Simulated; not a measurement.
**TaF3: equation of state with r2SCAN**

Crystal: TaF3.

```
CELL_PARAMETERS angstrom
3.90120 0.00000 0.00000
0.00000 3.90120 0.00000
0.00000 0.00000 3.90120
ATOMIC_POSITIONS crystal
Ta 0.00000 0.00000 0.00000
F 0.00000 0.00000 0.50000
F 0.00000 0.50000 0.00000
F 0.50000 0.00000 0.00000
```

- Program: an electronic-structure code
- Task: equation of state
- Functional: r2SCAN
- Potentials or basis: built-in PAW
- Cutoff: 500 eV
- Density cutoff: 2000 eV
- k mesh: 7 × 7 × 7
- Occupations: fermi-dirac, width 0.05 eV
- Spin: no spin polarisation

* Equilibrium volume: 17.08 Å³/atom (rough: see the caveat)
* Bulk modulus: 120 GPa (rough)

Energy against volume, from the lowest point:
```csv
volume (Å³/atom),energy (meV/atom)
13.953,255.12
14.250,192.24
14.547,138.55
14.843,93.15
15.140,55.36
15.437,24.54
15.734,0.00
```

All runs of the series together: 22 s on 2 threads of Intel(R) Xeon(R) Processor @ 2.70GHz, with other jobs on the host.

Caveat: the minimum lies near or beyond the end of the volumes run; the PAW data sets were made with another functional, which shifts forces and pressure a little. The run has no spin-orbit coupling, so splittings on Ta are missing.
